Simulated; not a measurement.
Space group R-3c:H (No. 167). a = 7.719 Å, b = 7.719 Å, c = 16.753 Å, α = 90.00°, β = 90.00°, γ = 120.00°
```json
{"atom": "Na", "site": "18e", "symmetry": ".2", "x": "0.7162", "y": "0.0000", "z": "0.2500"}
{"atom": "S", "site": "12c", "symmetry": "3.", "x": "0.3333", "y": "0.6667", "z": "0.8052"}
{"atom": "Au", "site": "6b", "symmetry": "-3.", "x": "0.0000", "y": "0.0000", "z": "0.0000"}
```

Equation of state of this Na3AuS2 structure (not necessarily the ground state), with shape and atoms relaxed at each volume where symmetry leaves them free. Level of theory: DFT PBE, scalar-relativistic, plane waves, PAW.

Cutoff 420 eV; k points 6×6×6 on the computed 12-atom cell (Γ-centred); Gaussian smearing, width 0.02 eV; no spin polarisation.

```
V (Å³/atom) E − E(largest V) (meV/atom) P (GPa) gap on mesh (eV)
     21.131                        19.41     4.54              2.60
     21.852                         2.31     3.11              2.52
     22.572                        -8.86     1.90              2.45
     23.292                       -15.01     0.87              2.38
     24.013                       -16.89     0.00              2.31
     24.733                       -15.16    -0.74              2.24
     25.454                       -10.37    -1.37              2.17
     26.414                         0.00    -2.06              2.08
```

Problem. Fit a third-order Birch–Murnaghan equation to E(V).

Solution. V0 = 24.01 Å³/atom, B0 = 27 GPa, B0' = 4.5.

Spin-orbit coupling is left out, which matters for the bands of heavy elements.

Cost: 8 runs of about 17 core-minutes in all, on Arm Neoverse V2 (shared hosts).